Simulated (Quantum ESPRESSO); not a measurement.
# AgAu under changes of volume

One of the cells (17.522 Å³/atom); the others are scaled copies at fixed shape and fractional positions:

```
Au Ag
1.0
     2.93517    0.00000    0.00000
    -1.46758    2.54193    0.00000
     0.00000    0.00000    4.69691
Au Ag
1 1
Direct
  0.66667 0.33333 0.00000
  0.00000 0.00000 0.50000
```

The cell comes from a database or a generator and needn't be the stable form of this composition.

- Program: Quantum ESPRESSO 7.5
- Functional: LDA
- Potentials or basis: GBRV 1.5 LDA
- Cutoff: 762 eV
- Density cutoff: 6095 eV
- k mesh: 10 × 10 × 6
- Occupations: fermi-dirac, width 0.05 eV
- Spin: no spin polarisation

```tsv
volume (Å³/atom)	energy over the lowest point (meV/atom)	pressure (GPa)
16.470	0.00	-1.7
16.821	6.53	-4.8
17.171	?	?
17.522	37.26	-9.7
17.872	59.94	-11.7
18.223	86.69	-13.3
18.573	116.88	-14.8
```

Q: What does the run at 17.171 Å³/atom give?

A: Energy over the lowest point 19.22 meV/atom; pressure -7.4 GPa.

Worked out: A Birch-Murnaghan fit of order 3 (a polynomial in V^(-2/3)) to the other rows has its minimum at 16.32 Å³/atom, just outside them, with B0 = V·E''(V) = 160 GPa and B' = 5.4 at fixed shape and positions, which overstates the stiffness. It gives 19.20 meV/atom at 17.171 Å³/atom, against the run's 19.22, and -dE/dV = -7.1 GPa, against -7.4.

Energies are extrapolated to zero smearing.

Run times: 7 timed runs behind this (LDA single point; inputs of 2 atoms) needed 16 to 22 s of wall time each (median 20 s), on 2 MPI ranks of Arm Neoverse V2. Launch command: `OMP_NUM_THREADS=1 mpirun -n 2 pw.x -nk 2 -in pw.in > pw.out`. The hosts were shared with other jobs, which can slow a run.
